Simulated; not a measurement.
## WS2: W vacancy

All numbers below come from DFT PBE+D3(BJ), scalar-relativistic, plane waves, PAW. Settings: 420 eV cutoff, 2×2×2 k-mesh, Gaussian smearing of 0.01 eV, collinear spin.

Host crystal, relaxed:

```
CELL_PARAMETERS angstrom
3.15409 0.00000 0.00000
-1.57704 2.73152 0.00000
0.00000 0.00000 12.14483
ATOMIC_POSITIONS crystal
W 0.33333 0.66667 0.75000
W 0.66667 0.33333 0.25000
S 0.33333 0.66667 0.12034
S 0.66667 0.33333 0.62034
S 0.33333 0.66667 0.37966
S 0.66667 0.33333 0.87966
```

Supercell of 42 atoms, rows in host cell vectors: 2 -1 0; -3 -2 0; 0 0 -1. Atoms relax at the host's cell, keeping the symmetry that the supercell leaves at the site. The cell is small, so energies carry finite-size errors of tenths of an eV. The host's Kohn–Sham gap is 0.88 eV. Atoms are taken from and returned to the elements' standard states. Charged cells are corrected for image charges with the computed static dielectric tensor (mean 11.7) and aligned with the host's potential at far atoms (alignment terms reach 1.75 eV; the program doubts the alignment in some charges, where it is up to 1.75 eV). No band-filling term is added, and the Fermi level counts from the host's valence band top.

Spin-orbit coupling is left out, which matters for the bands and energies of heavy elements. Starting moments were lost in some runs.

Defect: W vacancy at (0.333, 0.667, 0.750) of the host cell.

Task: What is the formation energy of the neutral defect?

Result: 6.77 eV.

Task: Does the neutral defect carry a moment, and how do its surroundings relax?

Result: It changes the cell's moment by 0.18 μB (a fraction, from partly filled bands). The nearest neighbours before are 6 S at 2.41 Å; after relaxation the atoms near the site are 6 S at 2.44 Å; the largest move is 0.07 Å.

Task: Charges 0, -1, -2, -3 were computed. Which is stable where in the gap?

Result: Among the charges computed the stable one is -1 at the valence band top, changing to -2 at 0.56 eV. In charge 0, -3 the extra carrier would gain by moving to a band edge of the host, so it isn't bound in the gap. In charge 0, -1, -2, -3 the cell has partly filled bands: a level of the defect may be part filled, the carrier may sit in the host's bands, or levels may cross between the k points, so transitions that involve it are doubtful. Without the alignment that the program doubts, the level (-1/-2) would lie at -0.71 eV, outside the gap, so these runs don't decide whether the defect changes charge there. Without the alignment that the program doubts, the level (-2/-3) would lie at 0.55 eV, inside the gap, so these runs don't decide whether the defect changes charge there. Levels between neighbouring charges: (0/-1) -0.06 eV, (-1/-2) 0.56 eV, (-2/-3) 1.04 eV.

Wall time of the runs, where recorded: PBE+D3(BJ) single point (42 atoms), 20 s on 4 threads of Arm Neoverse V1; PBE+D3(BJ) relaxation (4 runs, 41 atoms), 3.3 to 6.9 min each on 4 threads (processor not recorded). Launch command: `dft run input.yaml --threads 4 --pin off --max-ram 6144MiB --backend cpu --events-out ev --progress --plain --runs-dir out`. Each time covers all that its run computed. Some machines were shared with other jobs. The program was a development build.
